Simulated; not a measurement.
Method: DFT PBE, scalar-relativistic, plane waves, PAW. Settings: cutoff 420 eV, Γ-centred meshes no coarser than 0.19 Å⁻¹ for metals and 0.3 Å⁻¹ for insulators (2π included), Gaussian smearing.

All energies are static (0 K, no zero-point motion). Only the structures computed here compete, so a lower one can exist. The k mesh leaves about 4 meV/atom of noise in metals. No run is spin-polarised.

8 distinct structures were compared, and only named types are asked about.

Which is lower for GaAs, the zinc blende or the rock salt structure, and by how much?

The zinc blende structure, by 327 meV/atom. It takes 23.7 Å³/atom against 19.6.

Which is lower for GaAs, the CuAu (L1_0) or the CuPt (L1_1) structure, and by how much?

The CuAu (L1_0) structure, by 49 meV/atom. It takes 19.4 Å³/atom against 19.5.

Which is lower for GaAs, the rock salt or the wurtzite structure, and by how much?

The wurtzite structure, by 315 meV/atom. It takes 23.7 Å³/atom against 19.6.

Time and hardware: 17 of the runs behind this (PBE cell relaxation; inputs of 2 to 16 atoms) took 3.1 s to 5.2 min of wall time each (median 82 s), on 1 to 4 threads of various AMD EPYC, Arm Neoverse and Intel Xeon processors (where recorded). Some hosts were shared, so the times are rough. The program was a development build.
